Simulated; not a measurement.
## PbSO3: ³³S nuclear quadrupole resonance

Cell: a Materials Project structure (computed, not necessarily an observed phase), atoms as given.

```cif
data_PbSO3
_symmetry_space_group_name_H-M 'Pnma'
_symmetry_Int_Tables_number 62
_cell_length_a 8.0540
_cell_length_b 5.5703
_cell_length_c 6.9071
_cell_angle_alpha 90.000
_cell_angle_beta 90.000
_cell_angle_gamma 90.000
loop_
_atom_site_label
_atom_site_type_symbol
_atom_site_symmetry_multiplicity
_atom_site_Wyckoff_symbol
_atom_site_fract_x
_atom_site_fract_y
_atom_site_fract_z
Pb Pb 4 c 0.6835 0.2500 0.3584
S S 4 c 0.9651 0.7500 0.3512
O9 O 8 d 0.0623 0.0303 0.7842
O17 O 4 c 0.3122 0.7500 0.0160
```

One atom of each set is listed.

All values are calculated (DFT, r2SCAN, plane waves and PAW, scalar-relativistic, 500 eV cutoff, Γ-centred 3×5×4 k-points, Fermi–Dirac smearing 0.02 eV), not measured.

³³S: I = 3/2, Q = -69.40 mb (year-2017 value). Static lattice, zero field.

**Question.** Predict the zero-field ³³S lines of each site.

**Answer.** For I = 3/2 there is one line, ν = (|C_Q|/2)(1 + η²/3)^½.

```
site  atoms  V_zz (10²¹ V/m²)  C_Q (MHz)     η  line frequencies (MHz)
   S      4            -19.65       33.0  0.05                    16.5
```

At S V_zz stands upright on the plane through its three neighbours (within 3°).

The largest force is 0.5 eV/Å, so the atoms aren't at the calculated equilibrium and relaxing them would move these values.

The run took 1.9 min of wall time (1.9 min of CPU time) and 1.5 GiB at its peak, on 1 thread of Intel Xeon Platinum 8488C (Sapphire Rapids) (x86_64; 16 cores open to the job, memory cap 2.5 GiB, no GPU), a shared host with a load of 0.6 a core.
